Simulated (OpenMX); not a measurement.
Here is an OpenMX 3.8.5 calculation.

TiPd.dat

```
System.CurrrentDirectory             ./
System.Name                          TiPd
DATA.PATH                            ./DFT_DATA13
level.of.stdout                      1
level.of.fileout                     0
Species.Number                       2
<Definition.of.Atomic.Species
  Pd  Pd7.0-s3p2d2           Pd_PBE13
  Ti  Ti7.0-s3p2d2           Ti_PBE13
Definition.of.Atomic.Species>

Atoms.Number                         2
Atoms.SpeciesAndCoordinates.Unit     FRAC
<Atoms.SpeciesAndCoordinates
    1  Pd   -0.0124700000    0.0034690000    0.0022850000   8.000  8.000
    2  Ti    0.5112770000    0.4998440000    0.5009190000   6.000  6.000
Atoms.SpeciesAndCoordinates>

Atoms.UnitVectors.Unit               Ang
<Atoms.UnitVectors
     3.1800000000    0.0000000000    0.0000000000
     0.0000000000    3.1800000000    0.0000000000
     0.0000000000    0.0000000000    3.1800000000
Atoms.UnitVectors>

scf.XcType                           GGA-PBE
scf.SpinPolarization                 off
scf.ElectronicTemperature            580.226
scf.energycutoff                     400.0
scf.maxIter                          100
scf.EigenvalueSolver                 band
scf.Kgrid                            9 9 9
scf.Mixing.Type                      rmm-diisk
scf.Init.Mixing.Weight               0.05
scf.Min.Mixing.Weight                0.001
scf.Max.Mixing.Weight                0.3
scf.Mixing.History                   25
scf.Mixing.StartPulay                8
scf.criterion                        1.0e-8
scf.stress.tensor                    on
MD.Type                              nomd
```

Potentials or basis: OpenMX 2013 PBE set, Pd7.0-s3p2d2, Ti7.0-s3p2d2, grid cutoff 400 Ry.

Run with:

```sh
$ openmx TiPd.dat -nt 1 > TiPd.std
```

(1) Estimate the pressure.

(2) Predict the largest force.

(3) What does it give for the band gap on the k mesh?

## Answers

(1) 0.2 GPa.

(2) 0.291 eV/Å.

(3) none (metal or under the smearing width).

Caveat: the basis of atomic orbitals isn't converged, which shifts pressures, moduli and gaps.

Time and hardware: a run of the PBE single point behind this (2 atoms in its input) took 2 min (wall time) on one thread of Arm Neoverse V2. The host was shared with other jobs.
